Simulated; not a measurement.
**Na3Ga: how the energy converges with the cutoff**

Na3Ga, Fm-3m, a = 7.651 Å. The structure is a Materials Project entry; whether it is the stable form wasn't checked. The program: PBE, PAW, cutoff varied, Γ-centred 10×10×10 mesh on 4 atoms, Gaussian smearing 0.10 eV; no spin polarisation. Single points at one geometry, the cutoff alone changed; ΔE is the energy at zero smearing over the run at 600 eV (runs within 0.3 meV/atom of it are left out). The runs up to 350 eV lie under the cutoff recommended for these PAW datasets.

| cutoff (eV) | ΔE (meV/atom) |
| --- | --- |
| 200 | 4233.90 |
| 250 | 625.09 |
| 300 | 62.31 |
| 350 | 3.75 |
| 420 | ? |

Q: Assume ΔE falls exponentially with the cutoff, fit y = ln ΔE against x, the cutoff in eV, to the other rows, and predict the missing value.

A: y = 8.351, 6.438, 4.132, 1.322. Means x = 275.0, y = 5.0607; Σ(Δx)² = 12500, ΣΔxΔy = -584.8; the slope is their ratio. y = 17.93 − 0.04679 x, a factor of ten per 49 eV. At 420 eV this gives ΔE = 0.18 meV/atom. The run gave 0.76, a ratio of 0.24. Between neighbouring rows the decay runs from a factor of ten per 41 eV to one per 101 eV, so one exponential is only a rough guide. The fast fall gives way to a slow tail, so a fit to low cutoffs promises convergence too early.

Cost: 7 of the runs behind this (PBE single point; inputs of 4 atoms) needed 1.2 to 4.6 s of wall time each (median 2.2 s), on 2 threads (processor not recorded). The program was a development build.
